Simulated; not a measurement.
# Relaxing LiPt

These are results of an electronic-structure code, DFT PBEsol, scalar-relativistic, plane waves, PAW, not measurements. Run with 420 eV cutoff, 18×18×10 k-mesh, Gaussian smearing of 0.10 eV, no spin polarisation.

What was changed in LiPd: Pd → Pt on all its sites, cell and atoms relaxed.

Spin–orbit coupling is left out, which can shift energies with elements as heavy as these.

Input:

```yaml
crystal:
  lattice:
    - [2.7220722259, 0.0, 0.0]
    - [-1.3610361129, 2.3573836985, 0.0]
    - [0.0, 0.0, 4.1116236139]
  atoms:
    - { symbol: Li, position: [0.6666666667, 0.3333333333, 0.0] }
    - { symbol: Pt, position: [0.0, 0.0, 0.5] }
basis:
  ecutwfc: 420
kpoints:
  mp_grid: { grid: [18, 18, 10] }
hamiltonian:
  xc: pbesol
scf:
  occupations: { method: gaussian, width: 0.1 }
output:
  forces: true
  stress: true
  eigenvalues: true
relax:
  adjacent_minimum: "off"
  f_tol: 0.01
  max_steps: 60
  cell: { stress_tol: 0.1 }
```

F is the free energy. Steps run on the plane waves of an earlier cell, but the last one, and at times one on the way, on a freshly chosen basis, so a repeated geometry can differ a little in energy.

Steps:

```
step F − F(1) (eV) largest force component (eV/Å) V (Å³/atom) P (GPa)
   1         0.0000                           0.000       13.192     1.81
   2        -0.0067                           0.000       13.464    -0.17
   3        -0.0069                           0.000       13.451     0.32
   4        -0.0069                           0.000       13.470     0.00
   5        -0.0070                           0.000       13.470     0.00
```

Relaxed structure:

```
CELL_PARAMETERS angstrom
2.71971 0.00000 0.00000
-1.35986 2.35534 0.00000
0.00000 0.00000 4.20566
ATOMIC_POSITIONS crystal
Li 0.66667 0.33333 0.00000
Pt 0.00000 0.00000 0.50000
```

The structure is hexagonal, space group P-6m2 (No. 187). The conventional cell has a = 2.720 Å, b = 2.720 Å, c = 4.206 Å, α = 90.00°, β = 90.00°, γ = 120.00°. Li (site symmetry -6m2) is surrounded by 6 Pt at 2.62 Å and 6 Li at 2.72 Å. Pt (site symmetry -6m2) is surrounded by 6 Li at 2.62 Å and 6 Pt at 2.72 Å.

The run converged. The run took of the order of 28 core-seconds.